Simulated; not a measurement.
What does this script print? It uses the DFT code, driven from Python.

The script, `run_plan.py`:
```python
"""Dry run for Tl5Te3: grids, bands and k-points."""

from dataclasses import dataclass
from dataclasses import replace
import warnings

import dft as az


@dataclass(frozen=True)
class Settings:
    functional: str = "PBEsol"
    width_ev: float = 0.05
    ecut: int = 510


settings = Settings()


def main() -> None:
    warnings.simplefilter("ignore", az.DeckWarning)

    lattice = az.Lattice.of(
        (-4.465, 4.465, 6.2945),
        (4.465, -4.465, 6.2945),
        (4.465, 4.465, -6.2945),
    )
    sites = [
        ("Tl", (0.8064, 0.3064, 0.7952)),
        ("Tl", (0.3064, 0.5112, 0.5)),
        ("Tl", (0.5112, 0.0112, 0.2048)),
        ("Tl", (0.0112, 0.8064, 0.5)),
        ("Tl", (0.6936, 0.4888, 0.5)),
        ("Tl", (0.1936, 0.6936, 0.2048)),
        ("Tl", (0.9888, 0.1936, 0.5)),
        ("Tl", (0.4888, 0.9888, 0.7952)),
        ("Tl", (0.0, 0.0, 0.0)),
        ("Tl", (0.5, 0.5, 0.0)),
        ("Te", (0.8413, 0.3413, 0.1826)),
        ("Te", (0.3413, 0.1587, 0.5)),
        ("Te", (0.1587, 0.6587, 0.8174)),
        ("Te", (0.6587, 0.8413, 0.5)),
        ("Te", (0.25, 0.25, 0.0)),
        ("Te", (0.75, 0.75, 0.0)),
    ]
    xtal = az.Crystal(lattice=lattice)
    for symbol, position in sites:
        xtal = xtal.atom(symbol, position)

    model = (
        xtal.calculation()
        .functional(settings.functional)
        .occupations(az.OccupationsMethod.COLD, width=settings.width_ev)
        .pseudopotentials("paw")
        .kpoints(3)
        .basis(settings.ecut)
    )
    for repeats in [(1, 1, 1), (2, 1, 1), (2, 2, 1), (2, 2, 2)]:
        told = replace(model, crystal=xtal.supercell(*repeats)).session().plan(dry_run=True).describe()
        print(repeats, "bands", told.n_bands, "plane waves", tuple(told.n_pw_range), "k-points", len(told.kweights), "grid", tuple(told.fft_dense), "symmetry operations", told.n_sym_ops)


if __name__ == "__main__":
    main()
```

```console
$ python run_plan.py
(1, 1, 1) bands 129 plane waves (13111, 13251) k-points 6 grid (72, 72, 72) symmetry operations 16
(2, 1, 1) bands 258 plane waves (26231, 26377) k-points 10 grid (135, 72, 72) symmetry operations 8
(2, 2, 1) bands 516 plane waves (52459, 52556) k-points 10 grid (135, 135, 72) symmetry operations 16
(2, 2, 2) bands 1032 plane waves (104923, 105098) k-points 6 grid (135, 135, 135) symmetry operations 128
```

Cost: the run behind this (16 atoms in its input) needed 6.7 s of wall time on one thread of Arm Neoverse V1. The host was shared, and the program was a development build.
